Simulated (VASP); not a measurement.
YB2 under changes of volume

One of the cells (12.365 Å³/atom); the others are scaled copies at fixed shape and fractional positions:

```
Y B
1.0
     3.32608    0.00000    0.00000
    -1.66304    2.88047    0.00000
     0.00000    0.00000    3.87197
Y B
1 2
Direct
  0.00000 0.00000 0.00000
  0.66667 0.33333 0.50000
  0.33333 0.66667 0.50000
```

| Quantity | Value |
| --- | --- |
| Program | VASP 6.6.1 |
| Functional | PBE |
| Potentials or basis | VASP PAW PBE potentials, release 64 (Y_sv, B) |
| Cutoff | 520 eV |
| k mesh | 9 × 9 × 7 |
| Occupations | fermi-dirac, width 0.05 eV |
| Spin | no spin polarisation |

```tsv
volume (Å³/atom)	energy over the lowest point (meV/atom)	pressure (GPa)
11.396	?	?
11.638	7.24	6.7
11.880	0.00	2.9
12.365	1.35	-3.6
12.608	8.97	-6.5
12.850	20.65	-9.0
```

**Question.** What does the run at 11.396 Å³/atom give?

**Answer.** Energy over the lowest point 20.49 meV/atom; pressure 10.8 GPa.

Worked out: A Birch-Murnaghan fit of order 3 (a polynomial in V^(-2/3)) to the other rows has its minimum at 12.09 Å³/atom with B0 = V·E''(V) = 165 GPa and B' = 3.9 at fixed shape and positions, which overstates the stiffness. It gives 20.46 meV/atom at 11.396 Å³/atom, against the run's 20.49, and -dE/dV = 10.9 GPa, against 10.8.

Energies are extrapolated to zero smearing.

Cost: 6 timed runs behind this (PBE equation of state; inputs of 3 atoms) took 38 to 68 s of wall time each (median 48 s), on one MPI rank of AMD EPYC 7R43 (Zen 3). Launch command: `mpirun -np 1 vasp_std > vasp.out`. The hosts were shared, so the times are rough.
